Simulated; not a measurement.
Structure: a 14-atom cell of Al3NO3 (R-3m) from a materials database, at its r2SCAN minimum. Space group R-3m (No. 166), trigonal; conventional cell a = 5.617 Å, c = 13.953 Å, 9.08 Å³ an atom. Al has 1 N at 1.81 Å and 3 O at 1.84 Å; Al has 6 O at 1.92 Å; Al has 2 N at 1.90 Å and 4 O at 1.97 Å; N has 4 Al at 1.81–1.90 Å; O has 4 Al at 1.84–1.97 Å.

```xyz
14
Lattice="2.8083 1.6214 4.6511 -2.8083 1.6214 4.6511 0.0000 -3.2428 4.6511" Properties=species:S:1:pos:R:3 pbc="T T T"
Al    0.0000    0.0000   12.1049
Al    0.0000    0.0000    1.8483
Al    0.0000    0.0000    6.9766
Al    1.4042   -0.8107    4.6511
Al    0.0000    1.6214    4.6511
Al   -1.4042   -0.8107    4.6511
N     0.0000    0.0000    3.6614
N     0.0000    0.0000   10.2917
O    -1.3305    0.7682    5.8236
O     0.0000   -1.5363    5.8236
O     1.3305    0.7682    5.8236
O     1.3305   -0.7682    8.1296
O     0.0000    1.5363    8.1296
O    -1.3305   -0.7682    8.1296
```

4 runs of the program on this cell differ in the functional (and in the settings that go with it). Levels are in eV from each run's valence top; v1 is the last filled band, c1 the first empty one.

Run A, mean stress -0.9 GPa (compression positive):
```tsv
point	v4	v3	v2	v1	c1	c2
Γ	-0.02	-0.02	0.00	0.00	6.60	8.01
T	-0.24	-0.24	-0.21	-0.21	8.49	9.12
H₂	-1.12	-1.04	-0.66	-0.58	9.49	9.96
```

Run B, mean stress -0.9 GPa (compression positive):
```tsv
point	v4	v3	v2	v1	c1	c2
Γ	-0.02	-0.02	0.00	0.00	5.86	7.25
T	-0.24	-0.24	-0.21	-0.21	7.73	8.35
H₂	-1.11	-1.04	-0.65	-0.58	8.73	9.19
```

Run C, mean stress +6.6 GPa (compression positive):
```tsv
point	v4	v3	v2	v1	c1	c2
Γ	-0.02	-0.02	0.00	0.00	4.28	5.71
T	-0.22	-0.22	-0.19	-0.19	6.10	6.65
H₂	-1.05	-0.98	-0.61	-0.54	7.05	7.48
```

Run D, mean stress 0.0 GPa (compression positive):
```tsv
point	v4	v3	v2	v1	c1	c2
Γ	-0.02	-0.02	0.00	0.00	5.00	6.46
T	-0.21	-0.21	-0.20	-0.20	6.81	7.45
H₂	-1.05	-0.98	-0.61	-0.55	7.75	8.26
```

Q: Match the runs to PBE, r2SCAN, HSE06, PBE0.

A: A is PBE0, B is HSE06, C is PBE, D is r2SCAN. In order of the gap: PBE 4.28, r2SCAN 5.00, HSE06 5.86, PBE0 6.60 eV. The stress vanishes for r2SCAN, which relaxed the cell.

Calculated for a static, non-magnetic cell.

The program warns that its thresholds are loose for a hybrid's stress.

The meshes of the hybrids are coarse, so their gaps aren't converged to the digits shown.

Wall time of the runs with 14 atoms in the input: PBE band structure, 6.7 s; r2SCAN single point, 9.4 s; PBE relaxation, 9.8 s; r2SCAN relaxation, 15 s; HSE06 single point, 51 s; PBE0 single point, 54 s. They ran on one NVIDIA H100 GPU, with 2 threads of AMD EPYC 7R13 (Zen 3). The times give a sense of scale, and aren't a controlled comparison. The hosts were shared, and the program was a development build.
